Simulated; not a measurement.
One input on several machines: PBE with spin-orbit coupling, MoPt (Pmma)

Program: an electronic-structure code. No other job shared the machine, and each run was timed once from launch to exit. Hardware: an Arm Neoverse N1 node (56 of its 64 cores, memory capped at 64 GiB); a node with four NVIDIA GB300 Max-Q cards and 144 Grace (Neoverse V2) cores; a node with four NVIDIA GB200 cards and 144 Grace (Neoverse V2) cores; a node with eight NVIDIA H100 80GB cards and 96 AMD EPYC 7R13 cores; an Intel Xeon 6975P-C node (Granite Rapids, 96 cores, 192 hardware threads, 360 GiB). Times and memory are rounded to two significant figures, and ratios are formed from the unrounded values. A row is a single run, so small differences between rows aren't established. System services beside the runs took up to 6 cores (rounded up). Runs with a thread on every core shared the cores with them. Precision is the program's default, which can work at lower precision in parts of a run. Card memory is the largest of readings taken every 0.4 s, so short peaks can be missed, and it isn't given for runs under about 3 s. It shows what a run took, which needn't be the least that it can run in: the program holds more work at once where threads and free memory allow.

Commands are shown without the flags for output files and display.

```
atoms                                                              : 4
valence electrons                                                  : 64
cell volume                                                        : 60.68 Å³
cutoff                                                             : 520 eV
k mesh                                                             : 6×10×6
k points solved                                                    : 96
symmetry operations used (translations within a supercell counted) : 8
plane waves at Γ                                                   : 1633
dense FFT grid                                                     : 36×24×40
bands at the start                                                 : 78
spin                                                               : spin-orbit
first density                                                      : superposed atoms
```

Input:

```yaml
crystal:
  lattice:
    - [4.476615, 0.000000, 0.000000]
    - [0.000000, 2.733735, 0.000000]
    - [0.000000, 0.000000, 4.958403]
  atoms:
    - { symbol: Mo, position: [0.250000, 0.000000, 0.161750] }
    - { symbol: Mo, position: [0.750000, 0.000000, 0.838250] }
    - { symbol: Pt, position: [0.250000, 0.500000, 0.662729] }
    - { symbol: Pt, position: [0.750000, 0.500000, 0.337271] }
kpoints:
  mp_grid: { grid: [6, 10, 6] }
basis: { ecutwfc: 520 }
hamiltonian:
  xc: pbe
magnetization: { noncollinear: true, spin_orbit: true }
scf:
  occupations: { method: fermi_dirac, width: 0.1 }
  lower_state_search: "off"
output: { eigenvalues: true }
```

| machine share | command | wall time | SCF clock | outside it | CPU time | SCF iterations | threads | the cards share | host memory (GiB) | fullest card (GiB) |
| --- | --- | --- | --- | --- | --- | --- | --- | --- | --- | --- |
| 1 × GB200 | dft run input.yaml --backend cuda --devices 1 | 2.2 s | 1.1 s | 1.1 s | 36 s | 9 | 72 |  | 1.8 |  |
| 1 × GB300 | dft run input.yaml --backend cuda --devices 1 | 2.9 s | 1.9 s | 1.0 s | 60 s | 9 | 72 |  | 1.8 |  |
| 1 × H100 | dft run input.yaml --backend cuda --devices 1 | 3.3 s | 1.6 s | 1.7 s | 34 s | 9 | 48 |  | 1.3 | 19 |
| 4 × GB200 | dft run input.yaml --backend cuda --devices 4 | 4.4 s | 0.66 s | 3.7 s | 24 s | 9 | 4×36 | k points | 3.4 | 6.3 |
| 4 × GB300 | dft run input.yaml --backend cuda --devices 4 | 4.8 s | 0.73 s | 4.1 s | 31 s | 9 | 4×36 | k points | 3.4 | 6.3 |
| 96 threads, Xeon 6975P-C | dft run input.yaml --backend cpu | 1.3 s | 0.94 s | 0.38 s | 76 s | 9 | 96 |  | 6.6 |  |

The SCF clock is the program's own. It runs from the start of the first SCF loop to the final result and holds forces, stress, later SCFs and response steps. Outside it lie start-up, exit and the set-up ahead of the first loop, which depends on the cell and the method.

SCF iterations are those that the program logged, summed over all steps and exchange cycles of a run; an SCF made in search of a lower state can go uncounted.

Threads written as a×b are a pools of b host workers, as the log lists them; the log's own count of threads can differ.

The machines don't compute alike at the default precision: the logs show emulated matrix products on GB200 and GB300, and some doubles held as pairs of floats on GB300.

The runs on cards also kept host threads busy (see the CPU time), so differences between cards can come from their hosts too.

Among these rows the slowest by wall time (4 × GB300) takes 3.6 times as long as the fastest (96 threads, Xeon 6975P-C). The fastest takes under 2 s, so this ratio is rough. Up to 85 % of a wall time lies outside the SCF clock (4 × GB200), so the wall times show the speed at the clocked work only in part. On the SCF clock alone the slowest (1 × GB300) takes 2.9 times as long as the fastest (4 × GB200). The fastest takes under 2 s, so this ratio is rough.

**Question.** How long does the same input take on 56 threads, Neoverse N1 (taskset -c 8-63 dft run input.yaml --backend cpu --max-ram 64GiB)?

**Answer.** 4.6 s, in 9 SCF iterations, against 1.3 s on 96 threads, Xeon 6975P-C; peak host memory 4.7 GiB. Of the wall time 4.1 s is on the SCF clock and 0.49 s outside. On the SCF clock alone it is 4.1 s against 0.94 s.
